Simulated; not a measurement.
Density of states of Mn$_{2}$Sn (P6_3/mmc, a = 4.502 Å, b = 4.502 Å, c = 5.488 Å, α = 90.00°, β = 90.00°, γ = 120.00°), in states per eV and primitive cell, averaged over bins of 0.3 eV. The calculation used an electronic-structure code, DFT PBE, scalar-relativistic, plane waves, PAW.

Plane waves to 420 eV, a k mesh through Γ of 9×9×8 on the computed 6-atom cell and Gaussian smearing (0.10 eV); collinear spin from starting moments 3.48 3.48 3.19 3.19 0 0 μB.

The cell is relaxed at this level. The states (both spins) are summed by tetrahedra on a 14×14×12 mesh at the self-consistent density. Energies are bin centres; the table starts no lower than −8 eV and ends at 6 eV, or lower where the solved bands end.

It is a metal at this level.

```tsv
E − E_F (eV)	total	Mn 3d down	Mn 3d up	Sn 5p up	Sn 5p down	Mn 4s down	Mn 4s up	Sn 5s down
-7.90	2.60	0.15	0.20	0.08	0.11	0.10	0.07	1.08
-7.60	1.04	0.08	0.11	0.02	0.04	0.03	0.02	0.42
-7.30	0.35	0.04	0.02	0.00	0.01	0.01	0.01	0.20
-7.00	0.00	0.00	0.00	0.00	0.00	0.00	0.00	0.00
-6.70	0.00	0.00	0.00	0.00	0.00	0.00	0.00	0.00
-6.40	0.00	0.00	0.00	0.00	0.00	0.00	0.00	0.00
-6.10	0.11	0.00	0.02	0.06	0.00	0.00	0.03	0.00
-5.80	0.92	0.00	0.17	0.47	0.00	0.00	0.22	0.00
-5.50	1.72	0.03	0.29	0.68	0.23	0.09	0.29	0.01
-5.20	2.32	0.13	0.31	0.51	0.73	0.29	0.16	0.06
-4.90	2.18	0.13	0.40	0.55	0.57	0.19	0.15	0.07
-4.60	2.19	0.16	0.45	0.48	0.63	0.16	0.15	0.07
-4.30	2.20	0.16	0.60	0.51	0.52	0.12	0.15	0.07
-4.00	3.43	0.18	1.38	0.85	0.54	0.13	0.19	0.07
-3.70	4.22	0.22	1.97	0.95	0.58	0.14	0.20	0.06
-3.40	6.25	0.22	3.84	1.23	0.58	0.12	0.10	0.04
-3.10	3.60	0.43	1.46	0.42	0.99	0.14	0.03	0.03
-2.80	8.85	0.72	5.92	0.36	1.36	0.12	0.08	0.05
-2.50	8.29	0.73	5.92	0.23	1.00	0.10	0.08	0.02
-2.20	6.59	0.77	4.57	0.17	0.80	0.06	0.08	0.01
-1.90	9.38	1.45	6.40	0.14	1.04	0.09	0.06	0.01
-1.60	10.34	1.18	8.03	0.10	0.73	0.07	0.06	0.00
-1.30	9.98	0.40	8.89	0.26	0.09	0.06	0.07	0.00
-1.00	6.01	1.25	3.90	0.24	0.11	0.13	0.11	0.01
-0.70	8.21	4.10	3.14	0.22	0.15	0.15	0.08	0.00
-0.40	6.32	4.06	1.35	0.27	0.10	0.10	0.06	0.01
-0.10	4.14	1.89	1.41	0.43	0.05	0.07	0.08	0.00
0.20	4.46	2.87	0.78	0.33	0.08	0.09	0.07	0.01
0.50	6.40	4.88	0.53	0.31	0.16	0.11	0.05	0.03
0.80	5.78	4.35	0.47	0.34	0.10	0.10	0.06	0.01
1.10	5.42	3.66	0.51	0.42	0.12	0.15	0.08	0.02
1.40	7.07	5.52	0.35	0.40	0.14	0.12	0.07	0.02
1.70	9.98	8.64	0.27	0.38	0.14	0.07	0.08	0.05
2.00	4.65	3.07	0.34	0.52	0.12	0.04	0.18	0.02
2.30	4.33	2.86	0.25	0.46	0.14	0.05	0.22	0.02
2.60	4.57	2.78	0.21	0.40	0.34	0.11	0.28	0.16
2.90	3.14	1.39	0.20	0.48	0.33	0.07	0.25	0.13
3.20	3.46	1.22	0.21	0.57	0.42	0.09	0.39	0.19
3.50	3.33	1.03	0.15	0.45	0.50	0.18	0.38	0.22
```

The columns after the total are the main Löwdin projections on the occupied valence shells of the potentials; 1 other is left out. The rest of the total lies in those, in shells that are empty in the free atom, which aren't projected, and between the atoms.

The run saw a state lower than the one given here. Only parallel moments were tried here.

Only this magnetic start was tried.

Timing: 3 timed runs behind this (inputs of 2 to 29 atoms) took 6.6 s to 3.5 min of wall time each, on 1 to 10 threads of Arm Neoverse V2 or Intel Xeon Platinum 8259CL (Skylake/Cascade Lake), where recorded. Launch command of the longest: `dft run input.yaml --threads 1 --pin off --max-ram 2560MiB --backend cpu --events-out ev --progress --plain --runs-dir out`. Some hosts were shared, so the times are rough. The program was a development build.
